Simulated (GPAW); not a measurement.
# GeSe (Pnma) in GPAW: equation of state

Aim: energy against volume of GeSe in PBE, for its equilibrium volume and stiffness.

Everything below comes from runs of GPAW 26.7.0. Logs are shortened: lines on timing, memory, paths and dates and some standing lists are left out, and cuts for length are marked. The log counts tension as positive stress, the text compression.

**1. The crystal as given**

It takes space group Pnma (No. 62, orthorhombic). The conventional cell has a = 10.790 Å, b = 3.820 Å, c = 4.380 Å, α = 90.00°, β = 90.00°, γ = 90.00°. Se (site symmetry m) is surrounded by 3 Ge at 2.54 to 2.58 Å. Around Ge (site symmetry m) lie 3 Se at 2.54 to 2.58 Å.

**2. Equation of state, PBE**

File run.py:

```python
from ase import Atoms
from ase.eos import EquationOfState
from ase.io import Trajectory
from ase.units import GPa
from gpaw import GPAW, PW

atoms = Atoms(['Se', 'Se', 'Se', 'Se', 'Ge', 'Ge', 'Ge', 'Ge'],
              cell=[[10.79, 0.0, 0.0],
                    [0.0, 3.82, 0.0],
                    [0.0, 0.0, 4.38]],
              scaled_positions=[[0.148, 0.25, 0.503],
                                [0.648, 0.25, 0.997],
                                [0.352, 0.75, 0.003],
                                [0.852, 0.75, 0.497],
                                [0.879, 0.25, 0.106],
                                [0.379, 0.25, 0.394],
                                [0.621, 0.75, 0.606],
                                [0.121, 0.75, 0.894]],
              pbc=True)

traj = Trajectory('eos.traj', 'w')
volumes, energies = [], []
for x in [0.94, 0.96, 0.98, 1.0, 1.02, 1.04, 1.06]:
    a = atoms.copy()
    a.set_cell(atoms.cell * x**(1 / 3), scale_atoms=True)
    calc = GPAW(mode=PW(600),
                xc='PBE',
                kpts={'size': (3, 7, 6), 'gamma': True},
                occupations={'name': 'fermi-dirac', 'width': 0.05},
                nbands=37,
                convergence={'density': 1e-05, 'energy': 1e-05},
                maxiter=150,
                txt=f'eos-{x:.2f}.txt')
    a.calc = calc
    energies.append(a.get_potential_energy(force_consistent=True))
    volumes.append(a.get_volume())
    p = -a.get_stress()[:3].mean() / GPa
    calc.write(f'eos-{x:.2f}.gpw')
    traj.write(a)
    print(f'{x:.2f} {volumes[-1]:10.4f} A^3 {energies[-1]:14.6f} eV {p:9.3f} GPa', flush=True)

v0, e0, B = EquationOfState(volumes, energies, eos='birchmurnaghan').fit()
print(f'V0 = {v0:.4f} A^3, E0 = {e0:.6f} eV, B0 = {B / GPa:.2f} GPa')
```

Potentials or basis: GPAW PAW data sets (gpaw-data 1.2.1), pw.

Started as:

```bash
$ OMP_NUM_THREADS=1 python run.py
```

The program printed:

```text
__  _  _
 | _ |_)|_||  |
 |__||  | ||/\| - 26.7.0

Input parameters:
  mode=PW(ecut=600.0),
  convergence={'density': 1e-05, 'energy': 1e-05},
  kpts=MonkhorstPack(size=(3, 7, 6), gamma=True),
  maxiter=150,
  nbands=37,
  occupations=Occupations(name='fermi-dirac', width=0.05),
  xc=XC(name='PBE')

Diagonalizing LCAO Hamiltonian
Converting LCAO to pw mode
   .-------------------------.
  /|  Ge                     |
 * |              See        |
 | |                     Se  |
 | | Se                      |
 | .-------Gee---------------.
 |/                     Ge  /
 *-------------------------*

Atoms  # Å, Bohr magnetons
|   | symbol |        x |        y |        z |    initial magnetic moments |
|---|--------|----------|----------|----------|-----------------------------|
| 0 |     Se | 1.575337 | 0.942093 | 2.173364 | ( 0.0000,  0.0000,  0.0000) |
| 1 |     Se | 6.897423 | 0.942093 | 4.307841 | ( 0.0000,  0.0000,  0.0000) |
| 2 |     Se | 3.746748 | 2.826279 | 0.012962 | ( 0.0000,  0.0000,  0.0000) |
| 3 |     Se | 9.068834 | 2.826279 | 2.147439 | ( 0.0000,  0.0000,  0.0000) |
| 4 |     Ge | 9.356227 | 0.942093 | 0.458005 | ( 0.0000,  0.0000,  0.0000) |
| 5 |     Ge | 4.034141 | 0.942093 | 1.702397 | ( 0.0000,  0.0000,  0.0000) |
| 6 |     Ge | 6.610030 | 2.826279 | 2.618407 | ( 0.0000,  0.0000,  0.0000) |
| 7 |     Ge | 1.287945 | 2.826279 | 3.862798 | ( 0.0000,  0.0000,  0.0000) |

Unit cell  # Å
| periodic |         x |        y |        z |   lengths |    angles |
|----------|-----------|----------|----------|-----------|-----------|
|      yes | 10.644171 | 0.000000 | 0.000000 | 10.644171 | 90.000000 |
|      yes |  0.000000 | 3.768372 | 0.000000 |  3.768372 | 90.000000 |
|      yes |  0.000000 | 0.000000 | 4.320804 |  4.320804 | 90.000000 |

Number of symmetries: 2
Symmetry operations  # r_c * U_cc + t_c -> r_c
|   | kind |            matrix            |
|---|------|------------------------------|
| 0 |  E   |  1, 0, 0,  0, 1, 0,  0, 0, 1 |
| 1 |  i   | -1, 0, 0,  0,-1, 0,  0, 0,-1 |

BZ-sampling:
  Number of BZ points: 126
  Number of IBZ points: 64

  Monkhorst-Pack size: [3, 7, 6]
  Monkhorst-Pack shift: [0.0, 0.0, 0.08333333333333333]

K-points  # in reciprocal-cell coordinates
|     |                                coordinates |     weight |
|-----|--------------------------------------------|------------|
|   0 | (  0.00000000,   0.00000000,   0.00000000) | 0.00793651 |
|   1 | (  0.00000000,   0.00000000,   0.16666667) | 0.01587302 |
|   2 | (  0.00000000,   0.00000000,   0.33333333) | 0.01587302 |
|   3 | (  0.00000000,   0.00000000,   0.50000000) | 0.00793651 |
|   4 | (  0.00000000,   0.14285714,  -0.33333333) | 0.01587302 |
|   5 | (  0.00000000,   0.14285714,  -0.16666667) | 0.01587302 |
|   6 | (  0.00000000,   0.14285714,   0.00000000) | 0.01587302 |
|   7 | (  0.00000000,   0.14285714,   0.16666667) | 0.01587302 |
|   8 | (  0.00000000,   0.14285714,   0.33333333) | 0.01587302 |
|   9 | (  0.00000000,   0.14285714,   0.50000000) | 0.01587302 |
| ... |                                            |            |
|  63 | (  0.33333333,   0.42857143,   0.50000000) | 0.01587302 |

Plane wave coefficients: 5845
Cutoff: 600.0 eV

Spin-components: 1 (collinear spins)
Bands:           37
Projectors:      40
Spin-degeneracy: 2
Datatype:        complex128

Parallelization:
  kpt:    1
  domain: 1
  band:   1

Density:
  Valence electrons: 40.0
  Components: 1
  Grid points: [63 24 25]
  Charge: 0.0  # |e|

Potential:
  Grid points: [63 24 25]

species:
  Se:
    name:    Selenium
    Z:       34.0
    valence: 6
    core:    28
    charge:  0.0  # [|e|]
    compensation charges:
      type: gauss
      rc: 0.27  # [Å]
      lmax: 2
    cutoffs:
      filter: 1.77  # [Å]
      core: 2.67  # [Å]
    projectors
    | kind |    occ | energy [eV] | rcut [Å] |
    |------|--------|-------------|----------|
    |   4s |  2.000 |     -17.277 |    0.847 |
    |   4p |  4.000 |      -6.512 |    1.005 |
    |    s |        |       9.935 |    0.847 |
    |    p |        |      20.699 |    1.005 |
    |    d |        |       0.000 |    0.847 |

    Using partial waves for Se as LCAO basis

  Ge:
    name:    Germanium
    Z:       32.0
    valence: 4
    core:    28
    charge:  0.0  # [|e|]
    compensation charges:
      type: gauss
      rc: 0.32  # [Å]
      lmax: 2
    cutoffs:
      filter: 1.77  # [Å]
      core: 3.42  # [Å]
    projectors
    | kind |    occ | energy [eV] | rcut [Å] |
    |------|--------|-------------|----------|
    |   4s |  2.000 |     -11.726 |    1.005 |
    |   4p |  2.000 |      -3.896 |    1.005 |
    |    s |        |      15.485 |    1.005 |
    |    p |        |      23.315 |    1.005 |
    |    d |        |       0.000 |    1.005 |

    Using partial waves for Ge as LCAO basis

Reference energy: -492804.679932  # eV

eigensolver:
  PPCG
  Converge bands: occupied
  niter=2

density mixing:
  MSR1-Mixer
  Pratt-step length: 0.05
  Maximum mixing coefficient: 0.75
  Old densities: 10
  SVD Regularization: 0.005
  Good broyden scale: 1.0
  Trust region scale: 1.0
  Backstep threshold: 4.0
  History deletion threshold: 6.0
  Fourier metric: weight=20.0, sigma=0.015

occupation numbers:
  Fermi-Dirac:
    width: 0.0500  # eV

poisson solver:
  ecut: 4800.0  # eV

xc functional:
  name: PBE with 2 nearest neighbor stencil

convergence criteria:
- Maximum integral of absolute [dens]ity change: 1e-05 electrons / valence electron
- Maximum [total energy] change in last 3 cyles: 1e-05 eV / valence electron
- Maximum integral of absolute [eigenst]ate change: 4e-08 eV^2 / valence electron
maximum number of iterations: 150

SCF iterations
|iter     | |      energy | eigst |  dens |
|---------|-|-------------|-------|-------|
|iter:   1| |  -33.685310 | +0.08 |       |
|iter:   2| |  -33.751939 | -2.08 | -1.12 |
|iter:   3| |  -33.583562 | -2.51 | -1.15 |
|iter:   4| |  -33.551571 | -2.89 | -1.61 |
|iter:   5| |  -33.552023 | -3.69 | -2.09 |
|iter:   6| |  -33.545000 | -4.27 | -2.29 |
|iter:   7| |  -33.544611 | -5.22 | -2.66 |
|iter:   8| |  -33.544623c| -6.31 | -3.25 |
|iter:   9| |  -33.544624c| -7.67c| -3.89 |
|iter:  10| |  -33.544624c| -7.75c| -4.48 |
|iter:  11| |  -33.544624c| -8.64c| -5.21c|

Converged in 11 steps
Energy contributions relative to reference atoms: (reference = -492804.679932)

Energy contributions:
  Kinetic:          81.113943
  Coulomb:         -76.096219
  Zero:             -0.078076
  External:          0.000000
  Xc:              -38.484227
  Entropy:          -0.000089
  Spinorbit:         0.000000
  ----------------------------
  Free energy:     -33.544669
  Extrapolated:    -33.544624

dipole moment: (0.001479, 0.000523, 0.000600)  # |e|*Ang

Fermi level: 6.965
Eigenvalues  # (at kpt = [0.000, 0.000, 0.000])
| band index |      eig [eV] | occ [0-2] |
|------------|---------------|-----------|
|          0 |        -8.354 |     2.000 |
|        ... |               |           |
|         12 |         3.011 |     2.000 |
|         13 |         3.493 |     2.000 |
|         14 |         4.451 |     2.000 |
|         15 |         4.638 |     2.000 |
|         16 |         5.210 |     2.000 |
|         17 |         5.510 |     2.000 |
|         18 |         5.765 |     2.000 |
|         19 |         6.577 |     1.999 |
|         20 |         7.214 |     0.014 |
|         21 |         9.199 |     0.000 |
|         22 |         9.311 |     0.000 |
|         23 |         9.451 |     0.000 |
|         24 |         9.687 |     0.000 |
|         25 |        10.063 |     0.000 |
|         26 |        10.201 |     0.000 |
|         27 |        11.013 |     0.000 |
|        ... |               |           |
|         36 |        14.376 |     0.000 |

Gap: 0.532 eV
Transition (v -> c):
  (s=0, k=2, n=19, [0.00, 0.00, 0.33]) -> (s=0, k=0, n=20, [0.00, 0.00, 0.00])
Direct/indirect transitions are different
Direct gap: 0.637 eV
Transition at: (s=0, k=0, n=19, [0.00, 0.00, 0.00])

Stress tensor  # eV/Ang^3
|         x |         y |         z |
|-----------|-----------|-----------|
| -0.043263 |  0.000000 | -0.000000 |
|  0.000000 | -0.038507 | -0.000000 |
| -0.000000 | -0.000000 | -0.032804 |

# Writing to eos-0.96.gpw (mode='')
```

Wall time 32 min (1 thread of Arm Neoverse V1, shared host); peak memory 1.4 GiB.

Results:

* Equilibrium volume: 23.78 Å³/atom
* Bulk modulus at fixed shape and positions: 54 GPa
* Pressure derivative of the bulk modulus: 4.3

Energy against volume, from the lowest point:
```
volume (Å³/atom)  energy (meV/atom)
          21.213              56.85
          21.664              37.14
          22.115              22.08
          22.567              11.22
          23.018               4.16
          23.469               0.53
          23.921               0.00
```

Caveat: the cell was scaled at fixed shape and fractional positions, which overstates the stiffness of a crystal with free parameters, most of all of layers and chains.
